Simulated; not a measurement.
Crystal: YbS.

```
Yb S
1.0
     0.00000    2.83850    2.83850
     2.83850    0.00000    2.83850
     2.83850    2.83850    0.00000
Yb S
1 1
Direct
  0.50000 0.50000 0.50000
  0.00000 0.00000 0.00000
```

Base run:

```yaml
Program: an electronic-structure code
Functional: PBEsol
Potentials_or_basis: built-in PAW
Cutoff: "420 eV (not typed: the program's choice for these potentials)"
k_mesh: 8 × 8 × 8
Occupations: fermi-dirac, width 0.05 eV
Spin: collinear spin, ferromagnetic start
Starting_moments: "[1.0, 0.0] μB"
Hubbard_terms: Yb f U = 5 eV
```

Its results: band gap on the k mesh 0.58 eV, indirect (least direct gap 0.87 eV); pressure -2.8 GPa; net moment 0.00 μB per cell.

Q: After a change of settings the same cell gave: band gap on the k mesh 1.26 eV, indirect (least direct gap 1.82 eV); pressure -1.8 GPa; net moment 0.00 μB per cell. Which change was it?
A. hubbard terms from Yb f U = 5 eV to Yb f U = 4 eV
B. hubbard terms from Yb f U = 5 eV to Yb f U = 8 eV
C. hubbard terms from Yb f U = 5 eV to none; hubbard projectors from ortho-atomic (the default) to none

A: B.

Caveats: the magnetic or orbital state may not be the lowest; spin-orbit coupling is left out, which moves the levels of the heavy elements; the PAW data sets come from PBE, with cores solved anew for the run's functional, which leaves a small shift of forces and pressure.

Timing: 8 timed runs behind this (inputs of 2 atoms) needed 5.6 to 36 s of wall time each (median 26 s), on 2 threads of Arm Neoverse V2. Launch command: `dft run input.yaml --threads 2 --pin off --max-ram 5632MiB --backend cpu --events-out ev --progress --plain --runs-dir out`. The hosts were shared, and the program was a development build.
